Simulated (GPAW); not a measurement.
# In2Au: single point with PBE

Crystal: In2Au.

```
Au In
1.0
     0.00000    3.25100    3.25100
     3.25100    0.00000    3.25100
     3.25100    3.25100    0.00000
Au In
1 2
Direct
  0.00000 0.00000 0.00000
  0.75000 0.75000 0.75000
  0.25000 0.25000 0.25000
```

* Program: GPAW 26.7.0
* Task: single point
* Functional: PBE
* Potentials or basis: GPAW PAW data sets (gpaw-data 1.2.1)
* Cutoff: 600 eV
* Basis: pw
* k mesh: 7 × 7 × 7
* Occupations: gaussian, width 0.013 eV
* Spin: no spin polarisation
* Maxiter: 150

```
Pressure               : 5.2 GPa
Band gap on the k mesh : none (metal or under the smearing width)
```

Levels at points of the mesh, in eV from the Fermi level:
| k point | band 15 | band 16 | band 17 | band 18 | band 19 | band 20 | band 21 | band 22 |
| --- | --- | --- | --- | --- | --- | --- | --- | --- |
| (0.00, 0.00, 0.00) | -4.88 | -4.88 | 0.33 | 3.02 | 3.02 | 3.02 | 3.70 | 3.70 |

It took 33 s on 1 thread of Arm Neoverse V1 (shared host), peak memory 0.21 GiB.

Caveat: with these Cu and Au data sets, volumes or pressures lay over 1.5 % or 2 GPa off other programs in two to four cells of ten. The run has no spin-orbit coupling, so splittings on Au are missing.
